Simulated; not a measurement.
# WN: how well frozen cores do

Aim: solve WN at one geometry with LAPW, all electrons, PAW with frozen cores and all-electron PAW on datasets made for the crystal, and see where they agree.

Computed with an electronic-structure code (DFT PBE, scalar-relativistic, unless a step's input says otherwise).

## Step 1: Starting point

Symmetry: Fm-3m, No. 225, cubic system. Conventional cell: a = 4.130 Å, b = 4.130 Å, c = 4.130 Å, α = 90.00°, β = 90.00°, γ = 90.00°. W (site symmetry m-3m) is surrounded by 6 N at 2.06 Å. N (site symmetry m-3m) has 6 W at 2.06 Å as nearest neighbours.

As a file:

```cif
data_structure
_symmetry_space_group_name_H-M 'Fm-3m'
_symmetry_Int_Tables_number 225
_cell_length_a 4.1300
_cell_length_b 4.1300
_cell_length_c 4.1300
_cell_angle_alpha 90.000
_cell_angle_beta 90.000
_cell_angle_gamma 90.000
_cell_volume 70.44
loop_
_atom_site_label
_atom_site_type_symbol
_atom_site_symmetry_multiplicity
_atom_site_Wyckoff_symbol
_atom_site_fract_x
_atom_site_fract_y
_atom_site_fract_z
_atom_site_occupancy
W1 W 4 a 0.00000 0.00000 0.00000 1
N1 N 4 b 0.50000 0.00000 0.00000 1
```

The file gives the conventional cell by its symmetry; the runs use the cell typed in the input.

The geometry is a database entry used as it stands. It may stem from high pressure or temperature, or be incomplete, so it serves as a test cell.

Atoms are numbered in the order of the input: W1, N2.

## Step 2: LAPW, all electrons

input.yaml reads:

```yaml
crystal:
  lattice:
    - [0.0, 2.065, 2.065]
    - [2.065, 0.0, 2.065]
    - [2.065, 2.065, 0.0]
  atoms:
    - { symbol: W, position: [0.0, 0.0, 0.0] }
    - { symbol: "N", position: [0.5, 0.5, 0.5] }
kpoints:
  mp_grid: { grid: [17, 17, 17] }
  band_path:
    path:
      - [0.0, 0.0, 0.0]
      - [0.5, 0.0, 0.5]
      - [0.625, 0.25, 0.625]
      - [0.375, 0.375, 0.75]
      - [0.0, 0.0, 0.0]
      - [0.5, 0.5, 0.5]
      - [0.5, 0.25, 0.75]
      - [0.5, 0.0, 0.5]
    npoints: 8
scf:
  occupations: { method: fermi_dirac, width: 0.08 }
hamiltonian:
  xc: pbe
  pseudopotentials: { kind: all_electron, lapw: { basis_error: 0.001 } }
output:
  forces: true
  stress: true
  eigenvalues: true
  populations: true
  dos: { projected: true, de: 0.2, e_range: [-14, 8] }
```

The program printed:

```text
W: projections on atomic orbitals take those of the free atom 1s2 2s2 2p6 3s2 3p6 3d10 4s2 4p6 4d10 4f14 5s2 5p6 5d4 6s2, of charge +0.00 (hamiltonian.pseudopotentials.projection_atoms)
N: projections on atomic orbitals take those of the free atom 1s2 2s2 2p3, of charge +0.00 (hamiltonian.pseudopotentials.projection_atoms)
LAPW: plane waves up to 10.376 Å⁻¹, error target 1.0e-3 eV per atom; small_component_spin mean_spin; N in spheres of 0.869 Å, 7 of its electrons in bands, Dirac shells []; W in spheres of 1.196 Å, 46 of its electrons in bands, Dirac shells []
Engine: dft
Pseudopotentials: kind: all_electron
Pseudopotential: W, LAPW, valence charge 46, Koelling and Harmon's equation, gaussian nucleus
Pseudopotential: N, LAPW, valence charge 7, Koelling and Harmon's equation, gaussian nucleus
Functional definition: PBE
  parameter kappa = 0.804
  parameter beta = 0.06672455060314922
  exchange = pbe_x(kappa = kappa, mu = beta*pi^2/3)
  correlation = pbe_c(beta = beta)
Crystal: 2 atoms, lattice volume = 17.611 Å³
Basis set: ecut = 410.1740944438745 eV, 331 PW (Γ), exchange–correlation at level 2
Bands: 32, of which v1, the nominal top of the filled ones, is band 27 counted from 1 (26 counted from 0)
Symmetry: 48 space group operations
Space group: Fm-3m (ITA 225), of the structure as read, at distance tolerance 2.6e-5 Å
k-points: 165 of 4913
Non-local potential: W, projectors of the file, none
Non-local potential: N, projectors of the file, none
Initial density: superposition of atomic densities (chi_scale 0.1, normalization cell, long waves kept (reshape's long-wave potential 0.00 eV rms))
Initial wavefunctions: plane waves of lowest kinetic energy (no species holds an atomic orbital)
Functional: x = pbe(κ = 0.804, μ = 0.2195149727645171), c = pbe(β = 0.06672455060314922)
iter 1 solved again at ethr=7.29e-3 eV; its pass at ethr=1.00e-1 eV (dr2=3.86e0 eV) is discarded
SCF iter   1: F=—  HF=-440692.720532 eV  |F-HF|=—  |Δ(HF+E_count)|=         —  Δρ=1.44e-1  dr2=3.86e0  ethr=7.29e-3  ⟨swp⟩=2.0  Hψ=33445  notcnv=0
preconditioner: auto → Kerker (q_TF=auto, 3.278 Å⁻¹)  [metal: Δε(μ)=0.004 eV  Ē_g=29.213 eV  σ=0.080 eV  W_gap=0.01  n_scr=14 (ndim 8)  ℏωp=49.3 eV  f_vac=0.000  D(μ)=0.99/eV (n_scr^D=14)]
iter 2 solved again at ethr=2.84e-4 eV; its pass at ethr=7.29e-3 eV (dr2=1.51e-1 eV) is discarded
SCF iter   2: F=—  HF=-440691.087831 eV  |F-HF|=—  |Δ(HF+E_count)|=    1.63e0  Δρ=2.79e-2  dr2=1.50e-1  ethr=2.84e-4  ⟨swp⟩=2.0  Hψ=26457  notcnv=0
SCF iter   3: F=—  HF=-440691.084796 eV  |F-HF|=—  |Δ(HF+E_count)|=         —  Δρ=3.12e-2  dr2=2.10e-1  ethr=2.84e-4  ⟨swp⟩=2.0  Hψ=16065  notcnv=0
the basis was enlarged: its passes take 536.8 KiB over the memory plan, 1 of 1 planned eigensolver slots
SCF iter   4: F=—  HF=-440691.101268 eV  |F-HF|=—  |Δ(HF+E_count)|=   1.65e-2  Δρ=1.23e-2  dr2=3.22e-2  ethr=2.84e-4  ⟨swp⟩=2.0  Hψ=15132  notcnv=0
SCF iter   5: F=—  HF=-440691.059158 eV  |F-HF|=—  |Δ(HF+E_count)|=   4.21e-2  Δρ=3.48e-3  dr2=6.65e-4  ethr=6.08e-5  ⟨swp⟩=2.0  Hψ=15933  notcnv=0
SCF iter   6: F=—  HF=-440691.058114 eV  |F-HF|=—  |Δ(HF+E_count)|=   1.04e-3  Δρ=1.14e-3  dr2=2.68e-4  ethr=1.25e-6  ⟨swp⟩=2.1  Hψ=15885  notcnv=0
SCF iter   7: F=—  HF=-440691.058072 eV  |F-HF|=—  |Δ(HF+E_count)|=   4.22e-5  Δρ=3.48e-4  dr2=2.04e-5  ethr=5.06e-7  ⟨swp⟩=2.0  Hψ=15863  notcnv=0
SCF iter   8: F=—  HF=-440691.058073 eV  |F-HF|=—  |Δ(HF+E_count)|=   1.44e-6  Δρ=1.35e-4  dr2=3.42e-6  ethr=3.86e-8  ⟨swp⟩=2.0  Hψ=15863  notcnv=0
SCF iter   9: F=—  HF=-440691.058072 eV  |F-HF|=—  |Δ(HF+E_count)|=   1.16e-6  Δρ=3.66e-5  dr2=2.41e-7  ethr=6.45e-9  ⟨swp⟩=2.0  Hψ=15863  notcnv=0
SCF iter  10: F=-440691.058072 eV  HF=-440691.058072 eV  |F-HF|=4.54e-9  |Δ(HF+E_count)|=   7.01e-8  Δρ=8.06e-6  dr2=9.58e-9  ethr=4.55e-10  ⟨swp⟩=2.0  Hψ=15863  notcnv=0
SCF 1 converged in 10 iterations: F = -440691.058072 eV  dr2 = 9.58e-9
NSCF: frozen V_eff on 57 k-points
SCF converged after 10 iterations
Free energy (F): -440691.058072 eV
Harris-Foulkes:  -440691.058072 eV  (|F-HF|=4.54e-9)
Internal energy: -440691.036138 eV  (E = F + TS)
E sigma→0 (E₀):  -440691.047105 eV
Entropy (-TS):   -0.021934 eV (-10.967 meV/atom)
Fermi energy:    33.046606 eV
--- Per-component energies (eV) ---
  E_band       = -5906.302049
  E_kinetic    = 493393.292896
  E_xc         = -9026.913285
  E_electrostatic = -925057.415749  (all electrons and nuclei)
  E_smearing   = -0.021934  (= −TS)
  E_closure    = 0.000000  (closes the sum)
  E_atoms      = -440672.531138  (free atoms, spherical and without spin; not in F)
  Σ components = -440691.058072   (vs F -440691.058072, Δ=0.00e0)
  Basis errors (estimates in eV, not in F): energy 3.5e-4 per atom: plane waves 3.1e-4 (1.7e-4 summed), levels above the bands 7.4e-68, relativity 4.8e-8, radial functions 4.6e-5, core shells 5.2e-11; eigenvalues (radial functions only) 3.9e-6; not estimated: angular momenta, meshes, grids; target (lapw.basis_error) 1.0e-3; muffin-tin radii N 0.869 Å, W 1.196 Å
--- Forces (eV/Å), atoms counted from 1 ---
  atom   1  W      0.00000000     0.00000000    -0.00000000
  atom   2  N      0.00000000     0.00000000    -0.00000000
  max |Σ_I F_I| component: 4.86e-30 eV/Å
--- Stress (GPa, compression-positive) ---
       79.466761       0.000000       0.000000
        0.000000      79.466761       0.000000
        0.000000       0.000000      79.466761
  P = ⅓ Tr σ = 79.4668 GPa (794.668 kbar)
--- Band table (eV; the first three rows and the last of 165) ---
  k-point 0: bands = ["-532.4624", "-386.4838", "-386.4838", "-386.4838", "-345.8887", "-201.5733", "-201.5733", "-201.5239", "-201.5239", "-201.5239", "-42.7114", "-6.6818", "-6.6818", "-6.6818", "3.2123", "3.2123", "3.2123", "3.2798", "3.2891", "3.2891", "3.2891", "12.1362", "28.3277", "28.3277", "28.3277", "29.1857", "29.1857", "29.1857", "31.5967", "31.5967", "35.7505", "42.0983"]
  k-point 1: bands = ["-532.4624", "-386.4838", "-386.4838", "-386.4838", "-345.8887", "-201.5733", "-201.5733", "-201.5239", "-201.5239", "-201.5239", "-42.7084", "-6.7256", "-6.6856", "-6.6856", "3.2118", "3.2133", "3.2133", "3.2807", "3.2879", "3.2879", "3.2891", "12.2451", "27.6477", "27.8194", "27.8194", "29.3918", "29.3918", "29.6241", "32.1190", "32.1190", "35.9970", "42.3933"]
  k-point 2: bands = ["-532.4624", "-386.4838", "-386.4838", "-386.4838", "-345.8887", "-201.5733", "-201.5733", "-201.5239", "-201.5239", "-201.5239", "-42.6997", "-6.8496", "-6.6966", "-6.6966", "3.2106", "3.2161", "3.2161", "3.2831", "3.2845", "3.2845", "3.2893", "12.5612", "26.5174", "26.9132", "26.9132", "29.7744", "29.7744", "30.1310", "33.2923", "33.2923", "36.6498", "43.2236"]
  k-point 164: bands = ["-532.4624", "-386.4838", "-386.4838", "-386.4838", "-345.8887", "-201.5733", "-201.5733", "-201.5239", "-201.5239", "-201.5239", "-42.5918", "-7.4327", "-7.3618", "-7.0991", "3.2311", "3.2360", "3.2375", "3.2554", "3.2576", "3.2612", "3.3131", "14.4885", "23.7382", "24.7443", "24.7807", "31.4843", "32.1951", "35.6896", "36.9676", "37.4873", "44.3897", "45.5551"]
--- Löwdin populations: 2 sites ---
  site symbol       q [e]
     0      W     73.2370
     1      N      7.6698
  spilling = 0.001150 (of n_electrons = 81.000000)
```

It took 28 s on 1 thread, shared host.

This run gives: pressure 79.47 GPa; no gap.

Levels at the path's labelled points, in eV from the Fermi level:

| point | band 23 | band 24 | band 25 | band 26 | band 27 | band 28 | band 29 |
| --- | --- | --- | --- | --- | --- | --- | --- |
| Γ | -4.72 | -4.72 | -4.72 | -3.86 | -3.86 | -3.86 | -1.45 |
| X | -7.78 | -7.64 | -5.57 | -5.57 | 0.91 | 2.66 | 2.66 |
| U | -9.45 | -8.15 | -7.74 | -3.58 | 1.51 | 1.77 | 4.63 |
| K | -9.45 | -8.15 | -7.74 | -3.58 | 1.51 | 1.77 | 4.63 |
| Γ | -4.72 | -4.72 | -4.72 | -3.86 | -3.86 | -3.86 | -1.45 |
| L | -12.56 | -9.60 | -9.60 | 0.83 | 0.83 | 1.41 | 3.80 |
| W | -9.24 | -8.29 | -8.29 | -1.21 | -1.21 | 2.68 | 4.05 |
| X | -7.78 | -7.64 | -5.57 | -5.57 | 0.91 | 2.66 | 2.66 |

States per cell, counted by energy window (eV from the Fermi level, on a grid of 0.20 eV):

| from | to | total | W 5d | N 2p |
| --- | --- | --- | --- | --- |
| -10 | -9 | 0.91 | 0.32 | 0.51 |
| -9 | -8 | 2.37 | 0.90 | 1.36 |
| -8 | -7 | 1.10 | 0.47 | 0.60 |
| -7 | -6 | 0.43 | 0.14 | 0.28 |
| -6 | -5 | 0.19 | 0.06 | 0.13 |
| -5 | -4 | 0.29 | 0.16 | 0.12 |
| -4 | -3 | 0.44 | 0.31 | 0.12 |
| -3 | -2 | 0.54 | 0.40 | 0.12 |
| -2 | -1 | 0.69 | 0.52 | 0.13 |
| -1 | 0 | 0.82 | 0.65 | 0.13 |
| 0 | 1 | 1.25 | 1.03 | 0.16 |
| 1 | 2 | 1.60 | 1.29 | 0.24 |
| 2 | 3 | 1.17 | 0.95 | 0.14 |
| 3 | 4 | 0.60 | 0.34 | 0.11 |
| 4 | 5 | 0.83 | 0.39 | 0.14 |

## Step 3: PAW with frozen cores

Changes to input.yaml since step 2:

```diff
@@ -25,3 +25,3 @@
   xc: pbe
-  pseudopotentials: { kind: all_electron, lapw: { basis_error: 0.001 } }
+  pseudopotentials: { kind: paw }
 output:
@@ -30,3 +30,5 @@
   eigenvalues: true
+  efg: { contact_densities: true }
   populations: true
+  bader: true
   dos: { projected: true, de: 0.2, e_range: [-14, 8] }
```

The program printed, cut to the lines that bear on the results:

```text
W: output.efg is read without spin–orbit coupling, which moves field gradients at and beside such atoms by some per cent and up to a factor of two; PAW files take it under magnetization.noncollinear and magnetization.spin_orbit
[...]
Pseudopotentials: kind: paw
Pseudopotential: W, paw, valence charge 14, recommended cutoff 420 eV (normal)
Pseudopotential: N, paw, valence charge 5, recommended cutoff 420 eV (normal)
Functional definition: PBE
[...]
Crystal: 2 atoms, lattice volume = 17.611 Å³
Basis set: ecut = 420 eV, 331 PW (Γ), exchange–correlation on 40×40×40 points (8 copies of the dense FFT grid, shifted against one another)
Bands: 14, of which v1, the nominal top of the filled ones, is band 10 counted from 1 (9 counted from 0)
Symmetry: 48 space group operations
Space group: Fm-3m (ITA 225), of the structure as read, at distance tolerance 2.6e-5 Å
k-points: 165 of 4913
[...]
  P = ⅓ Tr σ = 79.4274 GPa (794.274 kbar)
--- PAW observables at the nuclei: V_zz in 10²¹ V/m², potentials from the cell's mean, atoms counted from 1 ---
  atom   1  W  V_zz =    +0.000000   η = 0.0000   by run symmetry: forbidden
            electrostatic potential = -14824.302660 V   contact ρ = 8821947.358087 e/Å³
  atom   2  N  V_zz =    -0.000000   η = 0.0000   by run symmetry: forbidden
            electrostatic potential = -535.902108 V   contact ρ = 1413.117648 e/Å³
--- Band table (eV; the first three rows and the last of 165) ---
  k-point 0: bands = ["-48.6320", "-12.6015", "-12.6015", "-12.6015", "6.1898", "22.3740", "22.3740", "22.3740", "23.2439", "23.2439", "23.2439", "25.6594", "25.6594", "29.8001"]
[...]
--- Löwdin populations: 2 sites ---
  site symbol       q [e]
     0      W     13.2501
     1      N      5.6554
  spilling = 0.004974 (of n_electrons = 19.000000)
--- Bader charges: 2 sites ---
  site symbol  charge [e]  shift [e]
     0      W      1.7065     0.0008
     1      N     -1.7065     0.0008
  estimated error of the sums over rays = 5.4e-4 e
```

Wall time 17 s (1 thread, shared host).

This run gives: pressure 79.43 GPa; no gap.

| atom | Bader charge (e) | basin volume (Å³) |
| --- | --- | --- |
| W1 | +1.71 | 9.87 |
| N2 | -1.71 | 7.74 |

## Step 4: All-electron PAW on datasets made for the crystal

Changes to input.yaml since step 3:

```diff
@@ -25,3 +25,3 @@
   xc: pbe
-  pseudopotentials: { kind: paw }
+  pseudopotentials: { kind: all_electron, datasets: crystal }
 output:
@@ -31,4 +31 @@
   efg: { contact_densities: true }
-  populations: true
-  bader: true
-  dos: { projected: true, de: 0.2, e_range: [-14, 8] }
```

The program printed, cut to the lines that bear on the results:

```text
[...]
band count auto-derived: 15 (N_el = 19.0; filled up to band 10; 14 by the electrons, moments and atoms)
W: output.efg is read without spin–orbit coupling, which moves field gradients at and beside such atoms by some per cent and up to a factor of two; PAW files take it under magnetization.noncollinear and magnetization.spin_orbit
[...]
Pseudopotentials: kind: all_electron
Pseudopotential: W, paw, valence charge 28, recommended cutoff 400 eV (normal), Koelling and Harmon's equation, gaussian nucleus
Pseudopotential: N, paw, valence charge 5, recommended cutoff 400 eV (normal), Koelling and Harmon's equation, gaussian nucleus
Functional definition: PBE
[...]
Crystal: 2 atoms, lattice volume = 17.611 Å³
Basis set: ecut = 400 eV, 331 PW (Γ), exchange–correlation on 40×40×40 points (8 copies of the dense FFT grid, shifted against one another)
[...]
  atom   2  N      0.00000000    -0.00000000     0.00000000
[...]
--- Stress (GPa, compression-positive) ---
       79.462019      -0.000000       0.000000
       -0.000000      79.462019      -0.000000
        0.000000       0.000000      79.462019
  P = ⅓ Tr σ = 79.4620 GPa (794.620 kbar)
  It holds what live shells' own plane waves past their cutoff add
--- PAW observables at the nuclei: V_zz in 10²¹ V/m², potentials from the cell's mean, atoms counted from 1 ---
  atom   1  W  V_zz =    -0.000000   η = 0.0000   by run symmetry: forbidden
            electrostatic potential = -14823.881259 V   contact ρ = 8817606.348992 e/Å³
  atom   2  N  V_zz =    +0.000000   η = 0.0000   by run symmetry: forbidden
            electrostatic potential = -535.890753 V   contact ρ = 1413.379592 e/Å³
--- Band table (eV; the first three rows and the last of 165) ---
  k-point 0: bands = ["-42.7113", "-6.6817", "-6.6817", "-6.6817", "12.1361", "28.3276", "28.3276", "28.3276", "29.1857", "29.1857", "29.1857", "31.5967", "31.5967", "35.7505"]
[...]
```

Run time: 34 s. Hardware: 1 thread, shared host.

This run gives: pressure 79.46 GPa; no gap.

| atom | contact density (e/Å³) |
| --- | --- |
| W1 | 8817606 |
| N2 | 1413.38 |

## Step 5: Comparison

| method | pressure (GPa) | SCF cycles, all passes |
| --- | --- | --- |
| LAPW | 79.47 | 10 |
| PAW | 79.43 | 6 |
| crystal datasets | 79.46 | 9 |

## Step 6: What came out

| quantity | value |
| --- | --- |
| pressure | LAPW 79.47, PAW 79.43, crystal datasets 79.46 GPa |
| gap (LAPW) | none |
| Bader charges (PAW) | W1 +1.71, N2 -1.71 e |

**Reading.** The pressure of 79.5 GPa pushes the cell to expand, with the atoms held in place. With 53 electrons in the bands of a cell, and no spin, a band must be partly filled: it is a metal at this level. Within 0.3 eV of the Fermi level the largest projected share is W 5d (83 %). The projection holds only the free atom's occupied shells (W 6s, W 5d, N 2s, N 2p in this range). In pressure, PAW differs from LAPW by -0.04 GPa. LAPW took about 1.7 times as long as PAW (28 s against 17 s, on a shared host and with the outputs that each input asks for). Spin-orbit coupling is left out, though the cell holds W; in elements this heavy it can shift bands and gaps by tenths of an eV. WN has an odd count of electrons, so a run without spin can force a false metal and spoil its energy.
